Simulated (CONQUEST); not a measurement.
The system is SrPb.

```
Pb Sr
1.0
     4.64800    0.00000    0.00000
     0.00000    5.01800    0.00000
     0.00000    0.00000   12.23000
Pb Sr
4 4
Direct
  0.25000 0.00000 0.57800
  0.25000 0.50000 0.07800
  0.75000 0.00000 0.42200
  0.75000 0.50000 0.92200
  0.25000 0.00000 0.86800
  0.25000 0.50000 0.36800
  0.75000 0.00000 0.13200
  0.75000 0.50000 0.63200
```

| Item | Value |
| --- | --- |
| Program | CONQUEST 1.3 |
| Task | single point |
| Functional | PBE |
| Potentials or basis | PseudoDojo NC PBE, DZP, grid cutoff 120 Ha |
| k mesh | 6 × 6 × 3 |
| Occupations | fermi-dirac, width 0.05 eV |
| Spin | no spin polarisation |

On this cell: pressure 2.5 GPa; largest force 0.896 eV/Å; band gap on the k mesh none (metal or under the smearing width).

The same run follows on a disturbed copy (atoms moved at random, drawn with an rms of 0.05 Å):

```
Pb Sr
1.0
     4.64800    0.00000    0.00000
     0.00000    5.01800    0.00000
     0.00000    0.00000   12.23000
Pb Sr
4 4
Direct
  0.25534 0.00536 0.57864
  0.25534 0.50536 0.07863
  0.74610 0.49370 0.92284
  0.74610 0.99370 0.42284
  0.24701 0.49243 0.36621
  0.24701 0.99243 0.86621
  0.74034 0.00281 0.13205
  0.74034 0.50281 0.63205
```

Task: What changes?

Result: The energy (extrapolated to zero smearing) moves by +2.1 meV/atom; pressure 2.5 GPa; largest force 0.970 eV/Å; band gap on the k mesh none (metal or under the smearing width).

Forces in eV/Å, atoms in the order of the input:
```
Pb  -0.344 -0.038  0.872
Pb  -0.344 -0.038  0.872
Pb   0.220 -0.008 -0.945
Pb   0.220 -0.008 -0.945
Sr  -0.036  0.059 -0.201
Sr  -0.036  0.059 -0.201
Sr   0.161  0.000  0.271
Sr   0.161  0.000  0.271
```

Stress tensor (GPa, compression positive):
```
 2.94  0.00 -0.29
 0.00  2.01 -0.13
-0.29 -0.13  2.61
```

Caveats: the box holds several primitive cells, so bands are folded and the points are those of the box's own zone; the basis of atomic orbitals isn't converged, which shifts pressures, moduli and gaps.

Run times: of two timed runs behind this (PBE single point), the shorter took 3.9 min of wall time and the longer 4.1 min, on one thread of AMD EPYC 7B13 (Zen 3). Launch command: `OMP_NUM_THREADS=1 Conquest`. The hosts were shared with other jobs, which can slow a run.
